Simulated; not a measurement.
# KLaGeSe4: the band gap up the ladder of functionals

The task here is to estimate one member of a computed series from the others.

Program: an electronic-structure code. PAW datasets, plane waves. Computed at 0 K without zero-point motion; spin polarisation is off.

## Starting point

The cell was relaxed beforehand with r2SCAN.

It is monoclinic, P2_1 (No. 4); conventional cell a = 6.962 Å, b = 7.118 Å, c = 9.049 Å, β = 107.6°, 30.54 Å³ an atom. K has 7 Se at 3.41–3.58 Å; La has 7 Se at 3.03–3.21 Å; Ge has 4 Se at 2.33–2.36 Å; Se has 1 Ge at 2.36 Å and 2 La at 3.07–3.21 Å and 1 K at 3.41 Å; Se has 1 Ge at 2.36 Å and 2 La at 3.09–3.10 Å and 1 K at 3.46 Å.

The structure in full:

Space group P2_1 (No. 4). a = 6.962 Å, b = 7.118 Å, c = 9.049 Å, α = 90.00°, β = 107.58°, γ = 90.00°
```csv
atom,site,symmetry,x,y,z
K,2a,1,0.7439,0.4955,0.9376
La,2a,1,0.7682,0.5028,0.4456
Ge,2a,1,0.2192,0.4698,0.3172
Se,2a,1,0.5820,0.9183,0.4238
Se,2a,1,0.0173,0.7419,0.2821
Se,2a,1,0.0262,0.7298,0.7334
Se,2a,1,0.4171,0.4653,0.1512
```

The first run:

Input file input.yaml:

```yaml
crystal:
  lattice:
    - [6.9622827514, 0.0, 0.0155958099]
    - [0.0, 7.1181233009, 0.0]
    - [-2.7529844196, 0.0, 8.6204619556]
  atoms:
    - { symbol: K, position: [0.7439197291, 0.4954892721, 0.9375947012] }
    - { symbol: K, position: [0.2560802709, 0.9954892721, 0.0624052988] }
    - { symbol: La, position: [0.768240109, 0.502788077, 0.4455832102] }
    - { symbol: La, position: [0.231759891, 0.002788077, 0.5544167898] }
    - { symbol: Ge, position: [0.2192373602, 0.4697907685, 0.3172089496] }
    - { symbol: Ge, position: [0.7807626398, 0.9697907685, 0.6827910504] }
    - { symbol: Se, position: [0.5819652645, 0.9183342427, 0.4237586883] }
    - { symbol: Se, position: [0.4180347355, 0.4183342427, 0.5762413117] }
    - { symbol: Se, position: [0.0172683077, 0.7419000826, 0.2821492789] }
    - { symbol: Se, position: [0.9827316923, 0.2419000826, 0.7178507211] }
    - { symbol: Se, position: [0.026191288, 0.7297540565, 0.7333597534] }
    - { symbol: Se, position: [0.973808712, 0.2297540565, 0.2666402466] }
    - { symbol: Se, position: [0.4171380561, 0.4653225006, 0.1511565383] }
    - { symbol: Se, position: [0.5828619439, 0.9653225006, 0.8488434617] }
kpoints:
  mp_grid: { grid: [4, 4, 4] }
  band_path:
    path:
      - [0.0, 0.0, 0.0]
      - [4.253720851653e-35, 0.5, -4.90863970807e-18]
      - [-3.750871317185e-22, 0.5, 0.5]
      - [-3.750871317185e-22, -1.836048009649e-34, 0.5]
      - [0.0, 0.0, 0.0]
      - [-0.5, -2.282410022568e-19, 0.5]
      - [-0.5, 0.5, 0.5]
      - [4.253720851653e-35, 0.5, -4.90863970807e-18]
      - [-0.5, 0.5, 6.256844434887e-17]
      - [-0.5, -2.282410022568e-19, 6.256844434887e-17]
      - [0.0, 0.0, 0.0]
    npoints: 10
hamiltonian:
  xc: pbe
scf:
  occupations: { method: fermi_dirac, width: 0.02 }
  n_extra_bands: 7
output:
  forces: true
  stress: true
  eigenvalues: true
```

Among the steps run: PBE bands along the symmetry lines; Single point with r2SCAN; HSE06; PBE+SOC; PBE0.

One of the session's tables, all rows but one given; the rest of the session is left out.

| level | gap (eV) |
| --- | --- |
| PBE | 1.75 |
| r2SCAN | ? |
| HSE06 | 2.63 |
| PBE+SOC | 1.69 |
| PBE0 | 3.33 |

**Question.** Estimate the row for r2SCAN.

As computed: gap (eV): 2.11. In the column «gap (eV)» it lies between PBE (1.75) and HSE06 (2.63).

Meshes: PBE 4×4×4, r2SCAN 4×4×4, HSE06 2×2×2, PBE+SOC 4×4×4, PBE0 2×2×2

Against HSE06, PBE is short by 0.88 eV, at 67 % of it, and r2SCAN 80 %. PBE0 lies 0.70 eV above HSE06, which differs from it by screening the long-range exchange.

To keep in mind: Warnings in the runs' records: stress scf threshold loose, stress exchange threshold loose.

Timing: 5 timed runs behind this (inputs of 14 atoms) needed 22 s to 2.5 min of wall time each (median 34 s), on one NVIDIA H100 GPU, with 2 threads of AMD EPYC 7R13 (Zen 3). Of these: r2SCAN single point, 22 s; PBE band structure, 29 s; PBE0 single point, 2 min; HSE06 single point, 2.5 min. This isn't a like-for-like benchmark. The hosts were shared with other jobs. The program was a development build.
